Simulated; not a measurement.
Cell and atoms are relaxed with the symmetry kept. Start:

```cif
data_structure
_symmetry_space_group_name_H-M 'P 1'
_symmetry_Int_Tables_number 1
_cell_length_a 7.1348
_cell_length_b 7.1348
_cell_length_c 3.1020
_cell_angle_alpha 90.000
_cell_angle_beta 90.000
_cell_angle_gamma 154.069
_cell_volume 69.05
loop_
_atom_site_label
_atom_site_type_symbol
_atom_site_fract_x
_atom_site_fract_y
_atom_site_fract_z
_atom_site_occupancy
Al1 Al 0.69942 0.30058 0.25000 1
Al2 Al 0.30058 0.69942 0.75000 1
B1 B 0.53550 0.46450 0.25000 1
B2 B 0.46450 0.53550 0.75000 1
W1 W 0.08998 0.91002 0.75000 1
W2 W 0.91002 0.08998 0.25000 1
```

Method: DFT r2SCAN, scalar-relativistic, plane waves, PAW.

Plane waves to 500 eV, a k mesh through Γ of 12×12×12 on the computed 6-atom cell and Gaussian smearing (0.10 eV); no spin polarisation.

**Question.** What does it relax to?

**Answer.** The volume increases by 0.02 Å³/atom to 11.53 Å³/atom, and the energy falls by 0.9 meV/atom. Final structure:
```yaml
crystal:
  lattice:
    - [1.60012, -6.95798, 0.00000]
    - [1.60012, 6.95798, 0.00000]
    - [0.00000, 0.00000, 3.10730]
  atoms:
    - { symbol: Al, position: [0.69993, 0.30007, 0.25000] }
    - { symbol: Al, position: [0.30007, 0.69993, 0.75000] }
    - { symbol: B, position: [0.53445, 0.46555, 0.25000] }
    - { symbol: B, position: [0.46555, 0.53445, 0.75000] }
    - { symbol: W, position: [0.09023, 0.90977, 0.75000] }
    - { symbol: W, position: [0.90977, 0.09023, 0.25000] }
```

Course of the relaxation (steps run on the plane waves of an earlier cell, and the basis is chosen afresh near the end, so energy and pressure can step there; trial steps that raised the energy were taken back; energies are free energies):

```json
{"step": "1", "E − E_final (meV/atom)": "0.9", "largest force component (eV/Å)": "0.252", "P (GPa)": "0.64", "V (Å³/atom)": "11.51"}
{"step": "2", "E − E_final (meV/atom)": "0.2", "largest force component (eV/Å)": "0.127", "P (GPa)": "-0.34", "V (Å³/atom)": "11.54"}
{"step": "3", "E − E_final (meV/atom)": "0.0", "largest force component (eV/Å)": "0.021", "P (GPa)": "-0.06", "V (Å³/atom)": "11.54"}
{"step": "4", "E − E_final (meV/atom)": "0.0", "largest force component (eV/Å)": "0.003", "P (GPa)": "0.02", "V (Å³/atom)": "11.53"}
{"step": "5", "E − E_final (meV/atom)": "0.0", "largest force component (eV/Å)": "0.003", "P (GPa)": "0.02", "V (Å³/atom)": "11.53"}
```

Spin–orbit coupling is left out, which can shift energies with elements as heavy as these.

Timing: a run of the r2SCAN cell relaxation behind this (6 atoms in its input) took 11 min on one thread of Arm Neoverse N1, with a peak memory of 0.9 GiB. The command was `dft run input.yaml --threads 1 --pin off --max-ram 2560MiB --backend cpu --events-out ev --progress --plain --runs-dir out`. The host was shared with other jobs. The program was a development build.
